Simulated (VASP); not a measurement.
Crystal: AlRh.

```
CELL_PARAMETERS angstrom
2.97732 0.00000 0.00000
0.00000 2.97732 0.00000
0.00000 0.00000 2.97732
ATOMIC_POSITIONS crystal
Rh 0.50000 0.50000 0.50000
Al 0.00000 0.00000 0.00000
```

The cell comes from a database or a generator and needn't be the stable form of this composition.

Base run:

| Quantity | Value |
| --- | --- |
| Program | VASP 6.6.1 |
| Functional | SCAN |
| Potentials or basis | VASP PAW PBE potentials, release 64 (Rh_pv, Al) |
| Cutoff | 520 eV |
| k mesh | 9 × 9 × 9 |
| Occupations | fermi-dirac, width 0.05 eV |
| Spin | no spin polarisation |

Its results: pressure -4.0 GPa.

Problem. After a change of settings the same cell gave: pressure 2.1 GPa. Which change was it?
A. functional from SCAN to AM05; further incar settings from ALGO = Normal; EDIFF = 1e-07 to ALGO = Fast; EDIFF = 1e-07
B. functional from SCAN to revPBE; further incar settings from ALGO = Normal; EDIFF = 1e-07 to ALGO = Fast; EDIFF = 1e-07
C. functional from SCAN to TPSS
D. functional from SCAN to RPBE; further incar settings from ALGO = Normal; EDIFF = 1e-07 to ALGO = Fast; EDIFF = 1e-07

Solution. C.

Caveats: the PAW data sets were made with another functional, which shifts forces and pressure a little.

Runs at the PBE level aren't shown here.

Timing: 10 timed runs behind this (inputs of 2 atoms) took 16 to 67 s of wall time each (median 22 s), on one MPI rank of AMD EPYC 9R45 (Zen 5). For example: revPBE band structure, 16 s; RPBE band structure, 16 s; AM05 band structure, 18 s; TPSS band structure, 66 s; SCAN band structure, 66 s. This isn't a like-for-like benchmark. The hosts were shared with other jobs, which can slow a run.
